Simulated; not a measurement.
# CuI, one cell by several methods

```
Cu I
1.0
     4.29559    0.00000    0.00000
    -2.14779    3.72009    0.00000
     0.00000    0.00000    7.06629
Cu I
2 2
Direct
  0.33333 0.66667 0.00000
  0.66667 0.33333 0.50000
  0.33333 0.66667 0.38500
  0.66667 0.33333 0.88500
```

Atoms are numbered in the order listed.

The geometry is COD entry 9008867, unchecked; take it as a test cell. The listed cell was then made from it by scaling, straining or moving an atom.

No spin–orbit coupling, which matters for the heavy atoms here.

Methods: DFT, LDA, PAW with the program's default frozen-core files, scalar-relativistic; DFT, LDA, all-electron LAPW, scalar-relativistic.

For PAW: a Γ-centred 10×10×5 k mesh, Fermi–Dirac smearing of 0.05 eV, cutoff 420 eV, no spin polarisation; the PAW files were made with PBE, and the program remakes their frozen cores for this functional. LAPW targets a basis error of 0.5 meV/atom. The runs share mesh, smearing and spin set-up. Plane-wave (PAW) pressures include the program's estimate of the Pulay term.

Stress and pressure are positive in compression.

The change that made this cell: volume scaled by 0.99.

PAW results:

```csv
quantity,PAW
pressure (GPa),-4.68
stress xx (GPa),-4.50
stress zz (GPa),-5.04
"force on Cu1, z (eV/Å)",0.119
"force on I3, z (eV/Å)",-0.119
band gap (eV),0.947
```

What does LAPW (all electrons) give for the same quantities?


| quantity | LAPW |
| --- | --- |
| pressure (GPa) | -4.67 |
| stress xx (GPa) | -4.49 |
| stress zz (GPa) | -5.04 |
| force on Cu1, z (eV/Å) | 0.119 |
| force on I3, z (eV/Å) | -0.119 |
| band gap (eV) | 0.948 |

Cost: of two timed runs behind this (inputs of 4 atoms), the shorter took 24 s of wall time and the longer 2.8 min, on one thread of Arm Neoverse V2. Launch command: `dft run input.yaml --threads 1 --pin off --max-ram 4096MiB --backend cpu --events-out ev --progress --plain --runs-dir out`. The hosts were shared, and the program was a development build.
